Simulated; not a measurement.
**EuZn2P2 under changes of volume**

One of the cells (19.771 Å³/atom); the others are scaled copies at fixed shape and fractional positions:

```
Eu Zn P
1.0
     4.06419    0.00000    0.00000
    -2.03209    3.51969    0.00000
     0.00000    0.00000    6.91073
Eu Zn P
1 2 2
Direct
  0.00000 0.00000 0.00000
  0.33333 0.66667 0.63406
  0.66667 0.33333 0.36594
  0.33333 0.66667 0.27023
  0.66667 0.33333 0.72977
```

The cell is a database's computed one.

| Property | Result |
| --- | --- |
| Program | unnamed code |
| Functional | PBE |
| Potentials or basis | built-in PAW |
| Cutoff | 420 eV (not typed: the program's choice for these potentials) |
| k mesh | 8 × 8 × 4 |
| Occupations | fermi-dirac, width 0.05 eV |
| Spin | collinear spin, ferromagnetic start |
| Starting moments | [7.0, 0.0, 0.0, 0.0, 0.0] μB |

| volume (Å³/atom) | energy over the lowest point (meV/atom) | pressure (GPa) | largest force (eV/Å) |
| --- | --- | --- | --- |
| 18.585 | 21.32 | 5.5 | 0.404 |
| 18.980 | 10.01 | 3.7 | 0.331 |
| 19.376 | 3.07 | 2.0 | 0.264 |
| 19.771 | 0.00 | 0.5 | 0.202 |
| 20.167 | 0.44 | -0.8 | 0.145 |
| 20.562 | ? | ? | ? |
| 20.957 | 10.34 | -3.1 | 0.045 |

Question: What does the run at 20.562 Å³/atom give?

Answer: Energy over the lowest point 4.00 meV/atom; pressure -2.0 GPa; largest force 0.093 eV/Å.

Worked out: A Birch-Murnaghan fit of order 3 (a polynomial in V^(-2/3)) to the other rows has its minimum at 19.92 Å³/atom with B0 = V·E''(V) = 68 GPa and B' = 4.6 at fixed shape and positions, which overstates the stiffness. It gives 3.99 meV/atom at 20.562 Å³/atom, against the run's 4.00, and -dE/dV = -2.0 GPa, against -2.0.

Energies are extrapolated to zero smearing.

Caveats: a cell with one magnetic atom can't hold antiferromagnetic order, which such compounds often take; without U or exact exchange the f levels are misplaced, which can close gaps and shift moments and volumes.

Timing: 7 timed runs behind this (PBE single point; inputs of 5 atoms) needed 11 to 13 s of wall time each (median 12 s), on 2 threads of Arm Neoverse V2. Launch command: `dft run input.yaml --threads 2 --pin off --max-ram 5120MiB --backend cpu --events-out ev --progress --plain --runs-dir out`. The hosts were shared with other jobs. The program was a development build.
